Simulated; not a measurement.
PbSe: energy above lowest point and pressure against volume scale

Results calculated with an electronic-structure code, not measured. Free energy against uniform scaling of the volume at fixed shape and fractions; periodic cell, basis, potentials, k mesh and filling as listed.

The cell before it is scaled or strained (space group Cmcm, No. 63):
```
cell vectors (Å)
   2.1549    -6.1339     0.0000
   2.1549     6.1339     0.0000
   0.0000     0.0000     4.4505
atoms (fractions of the cell vectors)
Pb  0.63176  0.36824  0.75000
Pb  0.36824  0.63176  0.25000
Se  0.86129  0.13871  0.75000
Se  0.13871  0.86129  0.25000
```

Settings of every row: functional PBEsol; dispersion none; accuracy medium; potentials PAW; wave cutoff 380 eV; density cutoff 1520 eV; k mesh 4x4x4; k shift 0x0x0; occupations fixed; smearing width 0 eV; spin none.

Limits: cutoff under the advised one; no spin-orbit coupling, which can matter with elements this heavy; the cell comes from a prototype or a list of computed structures and needn't be the stable phase.

```
row  volume scale  V (Å³/atom)  energy above lowest point (meV/atom)  pressure (GPa)
  1          0.92        27.06                                   8.5            2.52
  2        0.9467       27.845                                   0.4            0.83
  3        0.9733       28.628                                     0           -0.62
  4             1       29.413                                   6.2           -1.87
  5        1.0267       30.199                                    18           -2.94
  6        1.0533       30.981                                     ?               ?
  7          1.08       31.766                                  55.7           -4.65
```

Question: what energy above lowest point and pressure should row 6 give?

Worked fit of energy above lowest point. Take u = (V_r/V)^(2/3) − 1 with V_r = 29.02 Å³ an atom, which is twice the finite (Eulerian) strain; such expansions in the strain, on which the Birch-Murnaghan equation of state is built, carry the rest volume and the bulk modulus. The shown rows have u = 0.04772, 0.02794, 0.00911, -0.00893, -0.0262, -0.05849. Least squares give energy above lowest point = 2.33 − 339.7 × u + 9802 × u² meV/atom; a straight line predicts inner rows, each left out in turn, worse (root mean square 11 against 0.09 meV/atom). The rows lie off it by 0.1, -0.1, 0.0, 0.1, 0.0, 0.0. Its lowest point lies at u = 0.0173, or V = 28.28 Å³ an atom, and the curvature there gives the bulk modulus at fixed shape and fractions, B = (4/9)(1 + u)² E″(u)/V = 51.1 GPa. Letting shape and atoms relax would as a rule lower it, by much in layered, chain or molecular crystals. The withheld row has u = -0.04266, so the fit gives 2.33 − 339.7 × (-0.04266) + 9802 × (-0.04266)² = 34.7 meV/atom.

The calculation gave 34.8 meV/atom. The fit lies 0.1 meV/atom (0.18 % of the column's range) below it, one unit of the last digit.

Worked fit of pressure. Take u = (V_r/V)^(2/3) − 1 with V_r = 29.02 Å³ an atom, which is twice the finite (Eulerian) strain; such expansions in the strain, on which the Birch-Murnaghan equation of state is built, carry the rest volume and the bulk modulus. The shown rows have u = 0.04772, 0.02794, 0.00911, -0.00893, -0.0262, -0.05849. Least squares give pressure = −1.267 + 69.14 × u + 204.8 × u² + 197 × u³ GPa; a parabola predicts inner rows, each left out in turn, worse (root mean square 0.0096 against 0.0028 GPa). All shown rows lie on it to the printed digit. The pressure vanishes at u = 0.0174, or V = 28.28 Å³ an atom, and there the bulk modulus at fixed shape and fractions is B = −V dP/dV = (2/3)(1 + u) dP/du = 51.9 GPa. Letting shape and atoms relax would as a rule lower it, by much in layered, chain or molecular crystals. The withheld row has u = -0.04266, so the fit gives −1.267 + 69.14 × (-0.04266) + 204.8 × (-0.04266)² + 197 × (-0.04266)³ = -3.86 GPa.

The calculation gave -3.86 GPa. The fit meets it to the printed digit.

Time and hardware: 7 timed runs behind this (inputs of 4 atoms) took 3.5 to 4.2 s of wall time each (median 3.9 s), on one thread of Arm Neoverse V2. The hosts were shared, and the program was a development build.
